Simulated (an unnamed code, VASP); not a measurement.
## Two plane-wave programs on MgSn

File INCAR:

```
SYSTEM = MgSn
PREC     = Accurate       ! precision mode
ENCUT    = 520            ! plane-wave cutoff, eV
EDIFF    = 1E-6           ! SCF threshold, eV
ISMEAR   = -1             ! smearing method
SIGMA    = 0.15           ! smearing width, eV
LREAL    = .FALSE.        ! projectors in reciprocal space
LASPH    = .TRUE.         ! aspherical terms in the spheres
NELM     = 100            ! most SCF steps
ALGO     = Fast           ! electronic algorithm
ISIF     = 2              ! what is computed and relaxed
LWAVE    = .FALSE.        ! write WAVECAR
LCHARG   = .FALSE.        ! write CHGCAR
GGA      = PS             ! functional
NBANDS   = 15             ! bands
```

KPOINTS

```
Automatic mesh
0
G
  7 7 6
  0 0 0
```

Contents of POSCAR:

```
MgSn
1.0
    3.4185447815      0.0000000000      0.0000000000
    0.0000000000      3.4185447815      0.0000000000
    0.0000000000      0.0000000000      4.3385052779
Mg Sn
1 1
Direct
    0.0000000000      0.0000000000      0.0000000000
    0.5000000000      0.5000000000      0.5000000000
```

Input for the unnamed code:

```yaml
crystal:
  lattice:
    - [3.4185447815064887, 0.0, 0.0]
    - [0.0, 3.4185447815064887, 0.0]
    - [0.0, 0.0, 4.338505277930868]
  atoms:
    - { symbol: Mg, position: [0.0, 0.0, 0.0] }
    - { symbol: Sn, position: [0.5, 0.5, 0.5] }
basis:
  ecutwfc: 500.0
kpoints:
  mp_grid:
    grid: [7, 7, 6]
hamiltonian:
  xc: pbesol
scf:
  occupations:
    method: fermi_dirac
    width: 0.15
output:
  stress: true
```

The cell comes from a database or a generator and needn't be the stable form of this composition.

Alike in both runs: task single point; functional PBEsol; k mesh 7 × 7 × 6; occupations fermi-dirac, width 0.15 eV; no spin polarisation.

|  | VASP | unnamed code |
| --- | --- | --- |
| version | VASP 6.6.1 | unnamed code |
| potentials or method | VASP PAW PBE potentials, release 64 (Mg, Sn_d) | plane waves, PAW |
| plane-wave cutoff (eV) | 520 | 500 |
| valence electrons in the cell | 16 | 24 |

```csv
,VASP,unnamed code,unnamed code less VASP
pressure (GPa),-3.6,-3.5,+0.08
largest component of the traceless stress (GPa),0.70,0.71,+0.011
```

The two sets of potentials don't hold the same shells in valence.

Caveats: the PAW data sets were made with another functional, which shifts forces and pressure a little (VASP).
